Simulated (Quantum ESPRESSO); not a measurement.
HfS2: dielectric tensor and Born charges under several settings

```
CELL_PARAMETERS angstrom
3.63966 0.00000 0.00000
-1.81983 3.15204 0.00000
0.00000 0.00000 6.05556
ATOMIC_POSITIONS crystal
Hf 0.00000 0.00000 0.00000
S 0.33333 0.66667 0.23605
S 0.66667 0.33333 0.76395
```

The cell is a database's computed one.

All runs used Quantum ESPRESSO 7.5; potentials PseudoDojo 0.4.1 SR PBEsol standard; given cell; no spin polarisation; cutoff 789 eV; occupations smeared at first, fixed for the response.

| level | k mesh (s: shifted) | pressure (GPa) | ε∞ (diagonal) | Born charge of atom 1 (e) | sum of the Born charges (e) |
| --- | --- | --- | --- | --- | --- |
| PBEsol | 4 × 4 × 2s | -1.3 | 15.08, 15.08, 4.75 | 6.49 | -0.84 |
| PBEsol | 6 × 6 × 4s | -1.6 | 11.80, 11.80, 4.68 | 5.45 | -0.25 |
| PBEsol | 8 × 8 × 6s | -1.6 | 10.66, 10.66, 4.68 | 5.18 | -0.07 |
| PBEsol | 10 × 10 × 6s | ? | ? | ? | ? |

Question: What stands in the row left open?

Answer: Pressure -1.7 GPa; ε∞ 10.23, 10.23, 4.67; Born charge of atom 1 5.10 e; sum of the Born charges -0.02 e.

Caveats: some runs use coarse meshes; this functional lacks dispersion, which binds the layers, so the pressure and a relaxed spacing across them are unreliable.

For the row left open. Caveat: this functional lacks dispersion, which binds the layers, so the pressure and a relaxed spacing across them are unreliable.

Run times: 4 timed runs behind this (inputs of 3 atoms) needed 39 s to 7.9 min of wall time each, on one thread of Intel Xeon 6975P-C (Granite Rapids). The hosts were shared, so the times are rough.
